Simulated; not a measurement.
Crystal: SiRu.

```
Ru Si
1.0
     2.91612    0.00000    0.00000
     0.00000    2.91612    0.00000
     0.00000    0.00000    2.91612
Ru Si
1 1
Direct
  0.00000 0.00000 0.00000
  0.50000 0.50000 0.50000
```

The cell comes from a database or a generator and needn't be the stable form of this composition.

Base run:

| Property | Result |
| --- | --- |
| Program | unnamed code |
| Functional | PBEsol |
| Potentials or basis | all-electron LAPW, scalar-relativistic |
| Cutoff | 250 eV (chosen from the basis error) |
| Basis error allowed | 0.001 eV/atom |
| k mesh | 9 × 9 × 9 |
| Occupations | fermi-dirac, width 0.05 eV |
| Spin | no spin polarisation |
| Hubbard terms | Ru d U = 4 eV |

Its results: band gap on the k mesh none (metal or under the smearing width); pressure -4.8 GPa.

Q: The run is repeated on the same cell with these changes: hubbard terms from Ru d U = 4 eV to none. What comes out?

A: Band gap on the k mesh none (metal or under the smearing width); pressure -1.4 GPa.

Caveats: U is the effective U less J, on atomic orbitals that reach past the spheres (some runs); U without spin polarisation on a metal has little footing (some runs); the U is typed as a test and isn't derived for this compound (some runs).

Time and hardware: of two timed runs behind this (inputs of 2 atoms), the shorter needed 7.1 s of wall time and the longer 9.5 s, on one thread of Arm Neoverse V1. Launch command: `dft run input.yaml --threads 1 --pin off --max-ram 3072MiB --backend cpu --events-out ev --progress --plain --runs-dir out`. The hosts were shared, and the program was a development build.
